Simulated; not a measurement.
Calculated gradients around a point defect for ZnO with Be replacing Zn

Defect: Be replacing Zn, neutral cell, 32 atoms; a supercell of ZnO (wurtzite type, P6_3mc) built from an entry of the Crystallography Open Database (COD), with the ions relaxed around the defect (PBE).

Space group P3m1 (No. 156); a = 6.4986, c = 10.4114 Å, γ = 120.00°.

```
site  Wyckoff  site symmetry       x       y       z
  Be       1a            3m.  0.0000  0.0000  0.2534
 Zn2       1a            3m.  0.0000  0.0000  0.7485
 Zn3       3d            .m.  0.9993  0.4997  0.2485
 Zn4       3d            .m.  0.0044  0.5022  0.7501
 Zn9       3d            .m.  0.1635  0.8365  0.0076
Zn10       3d            .m.  0.1632  0.8368  0.4923
Zn15       1c            3m.  0.6667  0.3333  0.9963
Zn16       1c            3m.  0.6667  0.3333  0.5022
 O17       3d            .m.  0.1478  0.8522  0.2004
 O18       3d            .m.  0.1660  0.8340  0.6849
 O23       1c            3m.  0.6667  0.3333  0.1872
 O24       1c            3m.  0.6667  0.3333  0.6939
 O25       1a            3m.  0.0000  0.0000  0.4144
 O26       1a            3m.  0.0000  0.0000  0.9381
 O27       3d            .m.  0.9987  0.4993  0.4390
 O28       3d            .m.  0.0056  0.5028  0.9433
```

One atom of each set is listed.

Method: Kohn–Sham DFT, PBE, plane waves and PAW, scalar-relativistic, 420 eV cutoff, Γ-centred 3×3×2 k-points, Fermi–Dirac smearing 0.01 eV.

Conventions: |V_zz| ≥ |V_yy| ≥ |V_xx|, η = (V_xx − V_yy)/V_zz, C_Q = eQV_zz/h.

Moments used: Q(9Be) = 52.88 mb; Q(17O) = -25.58 mb; Q(67Zn) = 122.0 mb.

The last gradient column comes from a run on the pure host: its own cell of 4 atoms at the same lattice, PBE, 12×12×7 k-points, ions relaxed with PBE. Small differences can come from the two k-meshes. Its pressure is 5 GPa.

(1) What gradients do the nuclei at and around the defect feel?

## Answers

(1) The run is not spin-polarised.

```json
{"site": "Be", "atoms alike": "1", "distance (Å)": "0.00", "to the next image (Å)": "6.50", "V_zz (10²¹ V/m²)": "-0.095", "η": "0.00", "C_Q (MHz)": "-0.122", "V_zz (η) in the pure host": "Zn 0.52 (0.00)"}
{"site": "O25", "atoms alike": "1", "distance (Å)": "1.68", "to the next image (Å)": "6.71", "V_zz (10²¹ V/m²)": "0.28", "η": "0.00", "C_Q (MHz)": "-0.175", "V_zz (η) in the pure host": "-0.27 (0.00)"}
{"site": "O17", "atoms alike": "3", "distance (Å)": "1.75", "to the next image (Å)": "5.15", "V_zz (10²¹ V/m²)": "1.35", "η": "0.38", "C_Q (MHz)": "-0.838", "V_zz (η) in the pure host": "-0.27 (0.00)"}
{"site": "Zn10", "atoms alike": "3", "distance (Å)": "3.09", "to the next image (Å)": "5.58", "V_zz (10²¹ V/m²)": "1.51", "η": "0.38", "C_Q (MHz)": "4.45", "V_zz (η) in the pure host": "0.52 (0.00)"}
{"site": "Zn9", "atoms alike": "3", "distance (Å)": "3.15", "to the next image (Å)": "5.61", "V_zz (10²¹ V/m²)": "-1.06", "η": "0.06", "C_Q (MHz)": "-3.14", "V_zz (η) in the pure host": "0.52 (0.00)"}
{"site": "Zn3", "atoms alike": "3", "distance (Å)": "3.25", "to the next image (Å)": "3.25", "V_zz (10²¹ V/m²)": "2.46", "η": "0.60", "C_Q (MHz)": "7.26", "V_zz (η) in the pure host": "0.52 (0.00)"}
{"site": "O26", "atoms alike": "1", "distance (Å)": "3.28", "to the next image (Å)": "7.13", "V_zz (10²¹ V/m²)": "0.26", "η": "0.00", "C_Q (MHz)": "-0.160", "V_zz (η) in the pure host": "-0.27 (0.00)"}
{"site": "O27", "atoms alike": "3", "distance (Å)": "3.78", "to the next image (Å)": "3.78", "V_zz (10²¹ V/m²)": "-0.91", "η": "0.19", "C_Q (MHz)": "0.564", "V_zz (η) in the pure host": "-0.27 (0.00)"}
{"site": "O23", "atoms alike": "1", "distance (Å)": "3.81", "to the next image (Å)": "3.81", "V_zz (10²¹ V/m²)": "-0.55", "η": "0.00", "C_Q (MHz)": "0.343", "V_zz (η) in the pure host": "-0.27 (0.00)"}
{"site": "O24", "atoms alike": "1", "distance (Å)": "5.93", "to the next image (Å)": "5.93", "V_zz (10²¹ V/m²)": "-0.075", "η": "0.00", "C_Q (MHz)": "0.046", "V_zz (η) in the pure host": "-0.27 (0.00)"}
{"site": "Zn4", "atoms alike": "3", "distance (Å)": "6.11", "to the next image (Å)": "6.11", "V_zz (10²¹ V/m²)": "0.85", "η": "0.22", "C_Q (MHz)": "2.52", "V_zz (η) in the pure host": "0.52 (0.00)"}
```

The nearest sites are listed, then the nearest (where missing) and the farthest of each element: 11 of 16 sites, with |V_zz| up to 1.04 on the others.

Against the pure host, among the host's own atoms, the gradient tensor moves most on Zn3 at 3.25 Å, by 2.45 along its most changed direction (V_zz from 0.52 to 2.46, now along another axis); on Zn4, the farthest listed (6.11 Å), it moves by 0.45. On O17, Zn9 and Zn3 the largest value lies along another axis than in the host, so the two V_zz can't be compared directly. On O25 and O26 the defect's part outweighs the host's, and V_zz turns sign along the same axis.

The impurity has 4 O at 1.68–1.75 Å.

The defect repeats with the cell of 32 atoms, so it feels its images. Zn3, O27, O23, O24 and Zn4 lie about as near to a second image as to the first, so V_zz and η there (zeros too) aren't those beside a lone defect. The relaxation keeps the site symmetry 3m of the start, so the impurity can move only along its axis; a start off the site could end lower. With a gap of 0.9 eV on this mesh, small gradients can still move by 0.1 × 10²¹ V/m² or more as the k-mesh gets denser.

The relaxation (6 steps) took 4 min of wall time (4 min of CPU time) and 0.95 GiB at its peak, on 1 thread of Arm Neoverse V2 (aarch64; 8 cores open to the job, memory cap 3.0 GiB, no GPU), a shared host with a load of 0.3 a core.
